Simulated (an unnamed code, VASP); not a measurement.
## HBr: VASP beside the unnamed code

```
H Br
1.0
     3.82263   -2.86110    0.00000
     3.82263    2.86110    0.00000
     0.00000    0.00000    5.47999
H Br
2 2
Direct
  0.94858 0.05142 0.68569
  0.05142 0.94858 0.18569
  0.77024 0.22976 0.49331
  0.22976 0.77024 0.99331
```

Alike in both runs: functional PBE; k mesh 6 × 6 × 4; occupations gaussian, width 0.02 eV; no spin polarisation.

The unnamed code relaxed the structure, and its values are those at the end. VASP's run is a single point on that final structure, the one shown.

|  | VASP | unnamed code |
| --- | --- | --- |
| version | VASP 6.6.1 | unnamed code |
| potentials or method | VASP PAW PBE potentials, release 64 (H, Br) | scalar-relativistic, plane waves, PAW |
| plane-wave cutoff (eV) | 520 | 420 |
| valence electrons in the cell | 16 | 16 |

VASP gave:

- gap on the k mesh at the Fermi level (eV): 4.98
- least direct gap on the mesh (eV): 5.03
- pressure (GPa): 0.0
- rms of the force components (eV/Å): 0.005

Task: Estimate the unnamed code's values.

Result: gap on the k mesh at the Fermi level (eV): 4.98; least direct gap on the mesh (eV): 5.04; pressure (GPa): 0.0; rms of the force components (eV/Å): 0.001.

A k mesh can miss the band edges. PBE gaps usually lie below the measured ones, often by a third to a half.

How long it took:

|  | VASP | unnamed code |
| --- | --- | --- |
| wall time | not given | 14 s |
| run on | 1 core | 1 thread |
| processor | Intel Xeon Platinum 8488C (Sapphire Rapids) | Arm Neoverse V1 |
| launch command | `mpirun -np 1 vasp_std > vasp.out` | `dft run input.yaml --threads 1 --pin off --max-ram 2048MiB --backend cpu --events-out ev --progress --plain --runs-dir out` |

Each time is that of a single run on a host shared with other jobs, which can slow it. The unnamed code's time covers its whole relaxation, of 2 steps. The unnamed code was a development build.
